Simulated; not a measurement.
## LuH2, space group Fm-3m: a scan of the energy under strain, step by step

With the DFT code, driven from Python.

The cells in order, each with its output:

```python
import warnings

import dft as az
import numpy as np
```

```python
VECTORS = np.array([
    [0.0, 2.5165, 2.5165],
    [2.5165, 0.0, 2.5165],
    [2.5165, 2.5165, 0.0],
])
SITES = [
    ("Lu", [0.0, 0.0, 0.0]),
    ("H", [0.25, 0.25, 0.25]),
    ("H", [0.75, 0.75, 0.75]),
]
```

```python
def on_lattice(cell):
    crystal = az.Crystal(lattice=az.Lattice.of(cell))
    for symbol, position in SITES:
        crystal = crystal.atom(symbol, position)
    return crystal
```

```python
warnings.simplefilter("ignore", az.DeckWarning)
```

```python
# clamped ions: the fractional positions stay as typed
values = np.linspace(-0.02, 0.02, 5)
energies = []
for d in values:
    strain = np.diag([d, d, 0])
    cell = VECTORS @ (np.eye(3) + strain)
    calc = on_lattice(cell).calculation()
    calc = calc.functional("r2SCAN", dispersion="d4")
    calc = calc.basis(20 * az.Ha)
    calc = calc.occupations("Marzari-Vanderbilt", width=0.15).scf(tolerance=1e-09)
    calc = calc.pseudopotentials("paw")
    calc = calc.kpoints(12, 12, 12)
    data = calc.run().report
    energies.append(data["free_energy_ev"] / len(SITES))
    print(f"d = {d:+.4f}  F = {energies[-1]:.5f} eV/atom")
energies = np.array(energies)
```

    d = -0.0200  F = -4926.04505 eV/atom
    d = -0.0100  F = -4926.04453 eV/atom
    d = +0.0000  F = -4926.04111 eV/atom
    d = +0.0100  F = -4926.03496 eV/atom
    d = +0.0200  F = -4926.02626 eV/atom

```python
for value, e in zip(values, energies):
    print(f"strain {value:7.3f}   E - Emin = {1000 * (e - energies.min()):9.3f} meV/atom")
curvature = 2 * np.polyfit(values, energies, 3)[1]
volume = abs(np.linalg.det(VECTORS)) / len(SITES)
print(f"d2E/dd2 over the volume: {curvature / volume * 160.21766:.1f} GPa")
```

    strain  -0.020   E - Emin =     0.000 meV/atom
    strain  -0.010   E - Emin =     0.514 meV/atom
    strain   0.000   E - Emin =     3.935 meV/atom
    strain   0.010   E - Emin =    10.084 meV/atom
    strain   0.020   E - Emin =    18.784 meV/atom
    d2E/dd2 over the volume: 411.5 GPa

Against the unstrained cell the energy per atom changes by -3.94 meV at one end of the scan and +14.85 meV at the other, and its second derivative over the volume is 411.5 GPa. The lowest row is an end of the scan, as the cell stands under stress.

Caveats:
- Total energies depend on the potentials; only differences at equal settings carry meaning.
- Dispersion corrections can be off by several per cent in the lattices of metals, and by several GPa in the pressure at a fixed cell.
- The curvature belongs to this strain pattern and to the cell's stress; it equals a single elastic constant only for simple patterns.
- In a metal a curvature from energy changes of a few meV or less hangs on mesh and smearing, in size and even in sign.
- The starting cell is as deposited in a crystallographic database; the results hold for this polymorph, which needn't be the stable one.
- The ions keep their fractional positions (clamped ions).
- The whole script took 48 s on 1 thread of Arm Neoverse V2, with other jobs on the host, peak memory 0.58 GiB.
